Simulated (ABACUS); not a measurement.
FeNi (Tetrataenite) under changes of volume

One of the cells (11.491 Å³/atom); the others are scaled copies at fixed shape and fractional positions:

```
CELL_PARAMETERS angstrom
2.53300 0.00000 0.00000
0.00000 2.53300 0.00000
0.00000 0.00000 3.58200
ATOMIC_POSITIONS crystal
Ni 0.50000 0.50000 0.50000
Fe 0.00000 0.00000 0.00000
```

```yaml
Program: ABACUS 3.10.1
Functional: PBE
Potentials_or_basis: PseudoDojo NC SR 0.4.1 PBE standard
Cutoff: 1333 eV
Density_cutoff: 5333 eV
Basis: plane waves
k_mesh: 10 × 10 × 8
Occupations: fermi-dirac, width 0.05 eV
Spin: collinear spin, ferromagnetic start
Starting_moments: "[1.0, 3.0] μB"
```

| volume (Å³/atom) | energy over the lowest point (meV/atom) | pressure (GPa) | moment (μB per cell) |
| --- | --- | --- | --- |
| 10.802 | 18.39 | 11.1 | 3.29 |
| 11.032 | ? | ? | ? |
| 11.261 | 0.24 | 2.1 | 3.35 |
| 11.491 | 0.00 | -1.6 | 3.38 |
| 11.721 | 4.72 | -4.9 | 3.41 |
| 11.951 | 13.86 | -7.8 | 3.44 |
| 12.181 | 27.00 | -10.5 | 3.46 |

What does the run at 11.032 Å³/atom give?

Energy over the lowest point 6.10 meV/atom; pressure 6.3 GPa; moment 3.32 μB per cell.

Worked out: A Birch-Murnaghan fit of order 3 (a polynomial in V^(-2/3)) to the other rows has its minimum at 11.39 Å³/atom with B0 = V·E''(V) = 182 GPa and B' = 4.9 at fixed shape and positions, which overstates the stiffness. It gives 6.14 meV/atom at 11.032 Å³/atom, against the run's 6.10, and -dE/dV = 6.2 GPa, against 6.3. A straight line through the other rows of the moment, of slope 0.126 μB per Å³/atom, gives 3.32 μB, against the run's 3.32.

Energies are extrapolated to zero smearing.

Run times: 7 timed runs behind this (PBE equation of state; inputs of 2 atoms) took 11 to 23 s of wall time each (median 12 s), on 4 MPI ranks of AMD EPYC 9R05 (Zen 5). Launch command: `OMP_NUM_THREADS=1 mpirun -np 4 abacus > log`. The hosts were shared with other jobs, which can slow a run.
